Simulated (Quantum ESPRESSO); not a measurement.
# Si (P6_3/mmc) in Quantum ESPRESSO: settings compared, part 3 of 4

Quantum ESPRESSO 7.5. Earlier steps stand in the parts before.

**4. Phonons, BLYP**

The input, pw.in:

```
&CONTROL
  calculation = 'scf'
  prefix = 'pwscf'
  outdir = './tmp'
  pseudo_dir = './pseudo'
  tprnfor = .true.
  tstress = .true.
  disk_io = 'low'
/
&SYSTEM
  ibrav = 0
  celldm(1) = 8
  nat = 4
  ntyp = 1
  ecutwfc = 36
  nbnd = 14
  input_dft = 'blyp'
  occupations = 'smearing'
  smearing = 'fd'
  degauss = 0.00367493
/
&ELECTRONS
  conv_thr = 8d-10
  electron_maxstep = 120
  mixing_beta = 0.5
/
ATOMIC_SPECIES
Si    28.0850 Si.upf
CELL_PARAMETERS alat
  0.9050175871052   0.0000000000000   0.0000000000000
 -0.4525087935644   0.7837682213152   0.0000000000000
  0.0000000000000   0.0000000000000   1.4958651538947
ATOMIC_POSITIONS crystal
Si     0.6666666667    0.3333333333    0.9369905000
Si     0.3333333333    0.6666666667    0.4369905000
Si     0.6666666667    0.3333333333    0.5630095000
Si     0.3333333333    0.6666666667    0.0630095000
K_POINTS automatic
8 8 4 0 0 1
```

The input, relax.in:

```
&CONTROL
  calculation = 'vc-relax'
  prefix = 'pwscf'
  outdir = './tmp'
  pseudo_dir = './pseudo'
  tprnfor = .true.
  tstress = .true.
  disk_io = 'low'
  nstep = 40
  forc_conv_thr = 0.0001
  etot_conv_thr = 1d-06
/
&SYSTEM
  ibrav = 0
  celldm(1) = 8
  nat = 4
  ntyp = 1
  ecutwfc = 36
  nbnd = 14
  input_dft = 'blyp'
  occupations = 'smearing'
  smearing = 'fd'
  degauss = 0.00367493
/
&ELECTRONS
  conv_thr = 8d-10
  electron_maxstep = 120
  mixing_beta = 0.5
/
&IONS
  ion_dynamics = 'bfgs'
/
&CELL
  cell_dynamics = 'bfgs'
  press = 0
  press_conv_thr = 0.2
/
ATOMIC_SPECIES
Si    28.0850 Si.upf
CELL_PARAMETERS alat
  0.9050175871052   0.0000000000000   0.0000000000000
 -0.4525087935644   0.7837682213152   0.0000000000000
  0.0000000000000   0.0000000000000   1.4958651538947
ATOMIC_POSITIONS crystal
Si     0.6666666667    0.3333333333    0.9369905000
Si     0.3333333333    0.6666666667    0.4369905000
Si     0.6666666667    0.3333333333    0.5630095000
Si     0.3333333333    0.6666666667    0.0630095000
K_POINTS automatic
8 8 4 0 0 1
```

The input, gamma.in:

```
&CONTROL
  calculation = 'bands'
  prefix = 'pwscf'
  outdir = './tmp'
  pseudo_dir = './pseudo'
  disk_io = 'low'
  verbosity = 'high'
/
&SYSTEM
  ibrav = 0
  celldm(1) = 8
  nat = 4
  ntyp = 1
  ecutwfc = 36
  nbnd = 14
  input_dft = 'blyp'
  occupations = 'smearing'
  smearing = 'fd'
  degauss = 0.00367493
/
&ELECTRONS
  conv_thr = 1d-08
  electron_maxstep = 120
  mixing_beta = 0.5
  diago_full_acc = .true.
  startingwfc = 'random'
/
ATOMIC_SPECIES
Si    28.0850 Si.upf
CELL_PARAMETERS alat
  0.9228576556717   0.0000000000068   0.0000000000000
 -0.4614288278417   0.7992181738852   0.0000000000000
  0.0000000000000   0.0000000000000   1.5258372140538
ATOMIC_POSITIONS crystal
Si     0.6666666666    0.3333333332    0.9371225677
Si     0.3333333332    0.6666666666    0.4371225677
Si     0.6666666666    0.3333333332    0.5628774323
Si     0.3333333332    0.6666666666    0.0628774323
K_POINTS crystal
1
0.0 0.0 0.0 1
```

The input, scf2.in:

```
&CONTROL
  calculation = 'scf'
  prefix = 'pwscf'
  outdir = './tmp'
  pseudo_dir = './pseudo'
  tprnfor = .true.
  tstress = .true.
  disk_io = 'low'
/
&SYSTEM
  ibrav = 0
  celldm(1) = 8
  nat = 4
  ntyp = 1
  ecutwfc = 36
  nbnd = 14
  input_dft = 'blyp'
  occupations = 'fixed'
/
&ELECTRONS
  conv_thr = 1d-13
  electron_maxstep = 120
  mixing_beta = 0.5
  startingpot = 'file'
/
ATOMIC_SPECIES
Si    28.0850 Si.upf
CELL_PARAMETERS alat
  0.9228576556717   0.0000000000068   0.0000000000000
 -0.4614288278417   0.7992181738852   0.0000000000000
  0.0000000000000   0.0000000000000   1.5258372140538
ATOMIC_POSITIONS crystal
Si     0.6666666666    0.3333333332    0.9371225677
Si     0.3333333332    0.6666666666    0.4371225677
Si     0.6666666666    0.3333333332    0.5628774323
Si     0.3333333332    0.6666666666    0.0628774323
K_POINTS automatic
8 8 4 0 0 1
```

The input, ph.in:

```
phonons of Si
&INPUTPH
  prefix = 'pwscf'
  outdir = './tmp'
  tr2_ph = 1d-18
  fildyn = 'dyn'
  niter_ph = 90
  alpha_mix(1) = 0.7
  epsil = True
/
0.0000000000 0.0000000000 0.0000000000
```

The input, dynmat.in:

```
&INPUT
  fildyn = 'dyn'
  asr = 'crystal'
  lperm = .true.
  filout = 'dynmat.disp'
  fileig = 'dynmat.eig'
/
```

The input, dynmat_lo.in:

```
&INPUT
  fildyn = 'dyn'
  asr = 'crystal'
  filout = 'dynmat_lo.disp'
  fileig = 'dynmat_lo.eig'
  q(1) = 0
  q(2) = 0
  q(3) = 1
/
```

Potentials or basis: PseudoDojo 0.4.1 SR PBE standard.

Run with:

```sh
> OMP_NUM_THREADS=1 mpirun -n 4 pw.x -nk 4 -in pw.in > pw.out
> OMP_NUM_THREADS=1 mpirun -n 4 pw.x -nk 4 -in relax.in > relax.out
> OMP_NUM_THREADS=1 mpirun -n 4 pw.x -in gamma.in > gamma.out
> OMP_NUM_THREADS=1 mpirun -n 4 pw.x -nk 4 -in scf2.in > scf2.out
> OMP_NUM_THREADS=1 mpirun -n 4 ph.x -nk 4 -in ph.in > ph.out
> OMP_NUM_THREADS=1 mpirun -n 1 dynmat.x -in dynmat.in > dynmat.out
> OMP_NUM_THREADS=1 mpirun -n 1 dynmat.x -in dynmat_lo.in > dynmat_lo.out
```

pw.out:

```text
This program is part of the open-source Quantum ESPRESSO suite
     for quantum simulation of materials; please cite
         "P. Giannozzi et al., J. Phys.:Condens. Matter 21 395502 (2009);
         "P. Giannozzi et al., J. Phys.:Condens. Matter 29 465901 (2017);
         "P. Giannozzi et al., J. Chem. Phys. 152 154105 (2020);
     in publications or presentations arising from this work. More details at

     IMPORTANT: XC functional enforced from input :
     Exchange-correlation= BLYP
                           (   1   3   1   3   0   0   0)
     Any further DFT definition will be discarded
     Please, verify this is what you really want

     Message from routine setup:
     using ibrav=0 with symmetry is DISCOURAGED, use correct ibrav instead

     K-points division:     npool     =       4
     Subspace diagonalization in iterative solution of the eigenvalue problem:
     a serial algorithm will be used

     G-vector sticks info
     --------------------
     sticks:   dense  smooth     PW     G-vecs:    dense   smooth      PW
     Sum         511     511    163                15891    15891    2599

     Using Slab Decomposition

     bravais-lattice index     =            0
     lattice parameter (alat)  =       8.0000  a.u.
     unit-cell volume          =     543.2592 (a.u.)^3
     number of atoms/cell      =            4
     number of atomic types    =            1
     number of electrons       =        16.00
     number of Kohn-Sham states=           14
     kinetic-energy cutoff     =      36.0000  Ry
     charge density cutoff     =     144.0000  Ry
[... 113 lines left out ...]
     ethr =  1.33E-07,  avg # of iterations =  2.4
[... 18 lines left out ...]
     iteration #  8     ecut=    36.00 Ry     beta= 0.50
     Davidson diagonalization with overlap
     ethr =  5.00E-11,  avg # of iterations =  1.9

     End of self-consistent calculation

          k = 0.0000 0.0000 0.0836 (  1967 PWs)   bands (ev):

    -5.1735  -3.1634   0.0562   5.4283   5.4283   6.0119   6.7702   6.7702
     8.1157   9.1212   9.1212   9.6255  10.5531  11.0751
[... 33 lines left out ...]
    -3.2776  -2.5606   0.1716   0.9815   3.5071   4.4077   4.8771   4.9708
     7.7422   8.4622   8.9876  10.1726  11.6804  13.5289

          k = 0.0000-0.6379 0.0836 (  1978 PWs)   bands (ev):

    -3.0224  -1.5370  -0.7511   0.8123   2.5566   3.9367   4.2001   5.3714
     7.5673   8.9235   9.9038  10.3595  11.8115  11.8485

          k = 0.0000-0.6379 0.2507 (  1992 PWs)   bands (ev):

    -2.6699  -2.0498  -0.5740   0.0703   3.8033   4.2568   4.8139   4.8222
     7.8072   7.9282   9.0211   9.3574  11.6757  13.7214

          k = 0.1381 0.2392 0.0836 (  1972 PWs)   bands (ev):
[... 46 lines left out ...]
    -2.1786  -1.7866  -0.5033  -0.0912   2.4345   3.0762   4.4232   4.8417
     8.7027   9.2237   9.8913  11.2319  11.9772  12.2123

     the Fermi energy is     7.1548 ev

!    total energy              =     -33.45986645 Ry
     estimated scf accuracy    <          4.1E-11 Ry
     smearing contrib. (-TS)   =      -0.00000098 Ry
     internal energy E=F+TS    =     -33.45986548 Ry

     The total energy is F=E-TS. E is the sum of the following terms:
     one-electron contribution =       9.70248264 Ry
     hartree contribution      =       2.35100187 Ry
     xc contribution           =     -12.02319629 Ry
     ewald contribution        =     -33.49015370 Ry

     convergence has been achieved in   8 iterations

     Forces acting on atoms (cartesian axes, Ry/au):

     atom    1 type  1   force =    -0.00000000   -0.00000000    0.00002208
     atom    2 type  1   force =     0.00000000    0.00000000    0.00002208
     atom    3 type  1   force =    -0.00000000   -0.00000000   -0.00002208
     atom    4 type  1   force =    -0.00000000   -0.00000000   -0.00002208

     Total force =     0.000044     Total SCF correction =     0.000003

     Computing stress (Cartesian axis) and pressure

          total   stress  (Ry/bohr**3)                   (kbar)     P=       51.60
   0.00034649   0.00000000   0.00000000           50.97        0.00        0.00
   0.00000000   0.00034649   0.00000000            0.00       50.97        0.00
   0.00000000   0.00000000   0.00035924            0.00        0.00       52.85

=------------------------------------------------------------------------------=
   JOB DONE.
=------------------------------------------------------------------------------=
```

Run time: 3 min. Hardware: 4 MPI ranks of Intel Xeon at 2.50GHz (Skylake/Cascade Lake), shared host; peak memory 0.32 GiB.

What came out:

* Free energy: -455.3200 eV
* Relaxed volume: 21.35 Å³/atom
* Relaxed cell: a = 3.907 Å, b = 3.907 Å, c = 6.460 Å, α = 90.00°, β = 90.00°, γ = 120.00°
* Space group after relaxing (to 0.05 Å): P6_3/mmc (No. 194)
* Pressure after relaxing: 0.0 GPa
* Electronic dielectric tensor (diagonal): 12.83, 12.83, 13.29
* Born charges (mean of the diagonal): Si -0.05 e
* Highest phonon frequency at Γ: 483 cm⁻¹
* Static dielectric tensor (diagonal): 12.83, 12.83, 13.29

The path:
```tsv
step	energy change (eV)	largest force (eV/Å)	pressure (GPa)	volume (Å³)
1	0.0000	0.0006	5.16	80.50
2	-0.0520	0.0076	2.70	82.64
3	-0.0742	0.0079	0.31	85.04
4	-0.0745	0.0044	0.02	85.36
5	-0.0745	0.0025	0.00	85.38
6	-0.0745	0.0006	-0.01	85.39
7	-0.0745	0.0004	0.00	85.38
```

Final structure:
```cif
data_structure
_symmetry_space_group_name_H-M 'P 1'
_symmetry_Int_Tables_number 1
_cell_length_a 3.9068
_cell_length_b 3.9068
_cell_length_c 6.4595
_cell_angle_alpha 90.000
_cell_angle_beta 90.000
_cell_angle_gamma 120.000
_cell_volume 85.39
loop_
_atom_site_label
_atom_site_type_symbol
_atom_site_fract_x
_atom_site_fract_y
_atom_site_fract_z
_atom_site_occupancy
Si1 Si 0.66667 0.33333 0.93712 1
Si2 Si 0.33333 0.66667 0.43712 1
Si3 Si 0.66667 0.33333 0.56288 1
Si4 Si 0.33333 0.66667 0.06288 1
```

Levels at points of the mesh, in eV from the valence-band top:
```
           k point  band 6  band 7  band 8  band 9  band 10  band 11
(0.00, 0.00, 0.12)   -0.73    0.00    0.00    1.18     2.37     2.37
```

Phonon frequencies in cm⁻¹ (negative: imaginary):
| q point | frequencies |
| --- | --- |
| (0.000, 0.000, 0.000) | 3 6 6 117 117 373 377 457 457 482 483 483 |

Electronic dielectric tensor:
```
12.83  0.00  0.00
 0.00 12.83  0.00
 0.00  0.00 13.29
```

Born effective charge tensors (e):
atom 1, Si
```
-0.06  0.00  0.00
 0.00 -0.06  0.00
 0.00  0.00 -0.02
```
atom 2, Si
```
-0.06  0.00  0.00
 0.00 -0.06  0.00
 0.00  0.00 -0.02
```
atom 3, Si
```
-0.06  0.00  0.00
 0.00 -0.06  0.00
 0.00  0.00 -0.02
```
atom 4, Si
```
-0.06  0.00  0.00
 0.00 -0.06  0.00
 0.00  0.00 -0.02
```

Optical modes at Γ, degenerate ones joined, polar ones without the macroscopic field:
| cm⁻¹ | components | symmetry | active in | IR intensity, summed ((D/Å)²/amu) |
| --- | --- | --- | --- | --- |
| 117 | 2 | E2u | silent | 0.00 |
| 373 | 1 | B1g | silent | 0.00 |
| 377 | 1 | B2u | silent | 0.00 |
| 457 | 2 | E2g | Raman | 0.00 |
| 482 | 1 | A1g | Raman | 0.00 |
| 483 | 2 | E1g | Raman | 0.00 |

Static dielectric tensor, electrons and zone-centre modes:
```
12.83  0.00  0.00
 0.00 12.83  0.00
 0.00  0.00 13.29
```

Caveat: the mesh is thin for the dielectric tensor, Born charges and intensities, which usually come out too large; the potentials were made for another functional, which shifts forces and pressure; the Born charges break their sum rule by 0.19 e, a sign of too thin a mesh.

[end of part 3 of 4]
